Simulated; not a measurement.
Set up this calculation, as the native input.

* Task: relaxation of cell and atoms
* Functional: revPBE
* Potentials or basis: all-electron LAPW, scalar-relativistic
* Basis error allowed: 0.001 eV/atom
* k mesh: 8 × 8 × 8
* Occupations: fermi-dirac, width 0.05 eV
* Spin: no spin polarisation

The system is LuSb.

```
Lu Sb
1.0
     0.00000    3.03933    3.03933
     3.03933    0.00000    3.03933
     3.03933    3.03933    0.00000
Lu Sb
1 1
Cartesian
  0.0000 0.0000 0.0000
  3.0393 3.0393 3.0393
```

The cell is a database's computed one.

These files were run (other wordings do the same):

input.yaml

```yaml
crystal:
  lattice:
    - [0.0, 3.0393308489, 3.0393308489]
    - [3.0393308489, 0.0, 3.0393308489]
    - [3.0393308489, 3.0393308489, 0.0]
  atoms:
    - { symbol: Lu, position: [0.0, 0.0, 0.0] }
    - { symbol: Sb, position: [0.5, 0.5, 0.5] }
kpoints:
  mp_grid: { grid: [8, 8, 8] }
scf:
  occupations: { method: fermi_dirac, width: 0.05 }
hamiltonian:
  xc: revpbe
  pseudopotentials: { kind: all_electron, lapw: { basis_error: 0.001 } }
output:
  forces: true
  stress: true
relax:
  f_tol: 0.02
  max_steps: 60
  cell: {}
```

Potentials or basis: all-electron LAPW, scalar-relativistic.

Run with:

```bash
$ dft run input.yaml --threads 1 --pin off --max-ram 3072MiB --backend cpu --events-out ev --progress --plain --runs-dir out
```

It gave:

```
Relaxed volume                         : 28.95 Å³/atom
Relaxed cell                           : a = 4.342 Å, b = 4.342 Å, c = 4.342 Å, α = 60.00°, β = 60.00°, γ = 60.00°
Space group after relaxing (to 0.05 Å) : Fm-3m (No. 225)
Energy gained by relaxing              : 5.1 meV/atom
Ionic steps                            : 5
Pressure after relaxing                : 0.0 GPa
```

Wall time 29 s on 1 thread of Arm Neoverse V2, with other jobs on the host, peak memory 0.34 GiB.
